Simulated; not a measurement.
Crystal: P2W.

```
W P
1.0
     4.25000   -1.58400    0.00000
     4.25000    1.58400    0.00000
    -3.66134    0.00000    6.50659
W P
2 4
Direct
  0.15820 0.15820 0.70650
  0.84180 0.84180 0.29350
  0.40120 0.40120 0.60320
  0.59880 0.59880 0.39680
  0.86200 0.86200 0.97590
  0.13800 0.13800 0.02410
```

```yaml
Program: an electronic-structure code
Task: relaxation of cell and atoms
Functional: PBEsol
Potentials_or_basis: built-in PAW
Cutoff: "420 eV (not typed: the program's choice for these potentials)"
k_mesh: 9 × 9 × 4
Occupations: fermi-dirac, width 0.05 eV
Spin: no spin polarisation
```

At the start: volume 14.60 Å³/atom.

Question: How do energy, volume and symmetry change on relaxing?

Answer: It ends after 7 steps and the volume is 14.42 Å³/atom (-1.2 %); space group C2/m (No. 12, to 0.05 Å).

The path:
| step | energy change (eV) | largest force (eV/Å) | volume (Å³) |
| --- | --- | --- | --- |
| 1 | 0.0000 | 0.1633 | 87.60 |
| 2 | -0.0100 | 0.1239 | 86.06 |
| 3 | -0.0130 | 0.0480 | 86.52 |
| 4 | -0.0134 | 0.0264 | 86.54 |
| 5 | -0.0134 | 0.0112 | 86.52 |
| 6 | -0.0135 | 0.0070 | 86.53 |
| 7 | -0.0131 | 0.0071 | 86.53 |

Final structure:
```cif
data_structure
_symmetry_space_group_name_H-M 'P 1'
_symmetry_Int_Tables_number 1
_cell_length_a 4.5134
_cell_length_b 4.5134
_cell_length_c 7.4437
_cell_angle_alpha 117.192
_cell_angle_beta 117.192
_cell_angle_gamma 40.814
_cell_volume 86.53
loop_
_atom_site_label
_atom_site_type_symbol
_atom_site_fract_x
_atom_site_fract_y
_atom_site_fract_z
_atom_site_occupancy
W1 W 0.15738 0.15738 0.70604 1
W2 W 0.84262 0.84262 0.29396 1
P1 P 0.39852 0.39852 0.60021 1
P2 P 0.60148 0.60148 0.39979 1
P3 P 0.86143 0.86143 0.97518 1
P4 P 0.13857 0.13857 0.02482 1
```

Caveat: the plane-wave basis is chosen anew once the cell has moved, so the energies of steps on either side of that aren't comparable; the PAW data sets come from PBE, with cores solved anew for the run's functional, which leaves a small shift of forces and pressure.

The PBEsol cell relaxation behind this (6 atoms in its input) needed 31 s of wall time on 2 threads of Intel Xeon Platinum 8488C (Sapphire Rapids), with a peak memory of 0.54 GiB. Launch command: `dft run input.yaml --threads 2 --pin off --max-ram 5632MiB --backend cpu --events-out ev --progress --plain --runs-dir out`. The host was shared with other jobs. The program was a development build.
